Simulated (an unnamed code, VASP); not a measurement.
## Two plane-wave programs on GaP

The input INCAR:

```
ALGO     = Fast           # electronic algorithm
EDIFF    = 1E-6           # SCF threshold, eV
EDIFFG   = -0.005         # ionic threshold
ENCUT    = 600            # plane-wave cutoff, eV
GGA      = PS             # functional
IBRION   = 2              # ionic algorithm
ISIF     = 3              # what is computed and relaxed
ISMEAR   = -1             # smearing method
IVDW     = 13             # dispersion correction
LASPH    = True           # aspherical terms in the spheres
LCHARG   = False          # write CHGCAR
LREAL    = False          # projectors in reciprocal space
LWAVE    = False          # write WAVECAR
NELM     = 80             # most SCF steps
NSW      = 60             # ionic steps
PREC     = Accurate       # precision mode
SIGMA    = 0.05           # smearing width, eV
```

Contents of KPOINTS:

```
k-points
0
Gamma
  8 8 4
```

The input POSCAR:

```
GaP
1.0
    3.8417188846      0.0000000000      0.0000000000
   -1.9208594423      3.3270261483      0.0000000000
    0.0000000000      0.0000000000      6.3329327300
Ga P
2 2
Direct
    0.3333333333      0.6666666667      0.0000544900
    0.6666666667      0.3333333333      0.5000544900
    0.3333333333      0.6666666667      0.3739455100
    0.6666666667      0.3333333333      0.8739455100
```

File input.yaml:

```yaml
crystal:
  lattice:
    - [3.8417188846, 0.0, 0.0]
    - [-1.9208594423, 3.3270261483, 0.0]
    - [0.0, 0.0, 6.33293273]
  atoms:
    - { symbol: Ga, position: [0.3333333333, 0.6666666667, 5.449e-05] }
    - { symbol: Ga, position: [0.6666666667, 0.3333333333, 0.50005449] }
    - { symbol: P, position: [0.3333333333, 0.6666666667, 0.37394551] }
    - { symbol: P, position: [0.6666666667, 0.3333333333, 0.87394551] }
hamiltonian:
  xc: pbesol
  pseudopotentials: { kind: paw }
  dispersion: d4
kpoints:
  mp_grid: { grid: [8, 8, 4] }
scf:
  occupations: { method: fermi_dirac, width: 0.05 }
output:
  forces: true
  stress: true
relax:
  f_tol: 0.01
  max_steps: 40
  cell: { stress_tol: 0.05 }
```

Measurements of this composition are mostly on another form, of space group No. 216.

Alike in both runs: task relaxation of cell and atoms; functional PBEsol; dispersion D4; k mesh 8 × 8 × 4; occupations fermi-dirac, width 0.05 eV; no spin polarisation.

|  | VASP | unnamed code |
| --- | --- | --- |
| version | VASP 6.6.1 | unnamed code |
| potentials or method | VASP PAW PBE potentials, release 64 (Ga_d, P) | unnamed-code PAW |
| plane-wave cutoff (eV) | 600 | 420 |
| valence electrons in the cell | 36 | 36 |

The unnamed code gave:

* relaxed volume (Å³/atom): 19.68
* relaxed cell length with the largest relative difference (Å): 6.275
* energy change over the relaxation (meV/atom): -4

Task: What did VASP give for the same quantities?

Result: Relaxed volume (Å³/atom): 19.67; relaxed cell length with the largest relative difference (Å): 6.273; energy change over the relaxation (meV/atom): -4.

Caveats: the PAW data sets were made with another functional, which shifts forces and pressure a little (VASP); the plane-wave basis is chosen anew once the cell has moved, so the energies of steps on either side of that aren't comparable (unnamed code); the PAW data sets come from PBE, with cores solved anew for the run's functional, which leaves a small shift of forces and pressure (unnamed code). PBEsol gaps usually lie below the measured ones, often by a third to a half. A k mesh can miss the band edges.

Cost of the runs:

|  | VASP | unnamed code |
| --- | --- | --- |
| wall time | not given | 16 s |
| run on | 1 core | 2 threads |
| processor | Intel Xeon 6975P-C (Granite Rapids) | Arm Neoverse N1 |
| launch command | `mpirun -np 1 vasp_std > vasp.out` | `dft run input.yaml --threads 2 --pin off --max-ram 5632MiB --backend cpu --events-out ev --progress --plain --runs-dir out` |

Each time is that of a single run on a shared host, so it is rough. The unnamed code's time covers its whole relaxation, of 4 steps. The unnamed code was a development build. These times show the scale of the cost.
